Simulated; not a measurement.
# FeB$_{4}$: do energies and stresses tell the same story?

The calculation used an electronic-structure code, DFT PBE, scalar-relativistic, plane waves, PAW.

Settings: cutoff 420 eV, Γ-centred mesh 8×8×12 on the computed 10-atom cell, Gaussian smearing of 0.10 eV; no spin polarisation.

Relaxed cell: Pnnm, a = 4.519 Å, b = 5.279 Å, c = 3.006 Å, α = 90.00°, β = 90.00°, γ = 90.00°, 10 atoms in the primitive cell. Whether it is the stable form of this composition wasn't checked.

Energies at zero smearing and pressures from the stress tensor, at volumes with shape and atoms relaxed:
```tsv
V (Å³/atom)	E − E(first) (meV/atom)	P (GPa)
6.309	0.00	43.94
6.524	-49.55	30.34
6.739	-82.18	18.67
6.954	-100.26	8.62
7.169	-105.83	-0.03
7.385	-100.63	-7.48
7.600	-86.17	-13.86
7.886	-54.71	-20.99
```

Q: Check P = −dE/dV between neighbouring volumes, and get the bulk modulus from the pressures alone.

A: With 1 eV/Å³ = 160.2 GPa:
```tsv
middle V (Å³/atom)	−ΔE/ΔV (GPa)	mean P (GPa)
6.417	36.913	37.143
6.632	24.300	24.505
6.847	13.474	13.642
7.062	4.150	4.292
7.277	-3.880	-3.755
7.492	-10.767	-10.670
7.743	-17.578	-17.427
```

The two differ by 0.23 GPa at most. The mean of two end pressures misses the average over a step by about ΔV² P″/12, up to 0.17 GPa here; with that taken off 0.06 GPa remains. The stress is the derivative of the free energy, not of the energy at zero smearing, and with free energies 0.02 GPa remains. Around V = 7.169 Å³/atom, the two neighbours give B = −V ΔP/ΔV = 7.169 × 16.09 / 0.430 = 268.2 GPa, against B0 = 266.7 GPa from the Birch–Murnaghan fit of the energies.

Spin polarisation was left out, and a magnetic state may lie lower.

A ferromagnetic start lost its moments in a first run, so spin was left out; other magnetic orders weren't tried.

Cost: 9 runs of about 32 core-minutes in all, on Arm Neoverse V1 (shared hosts).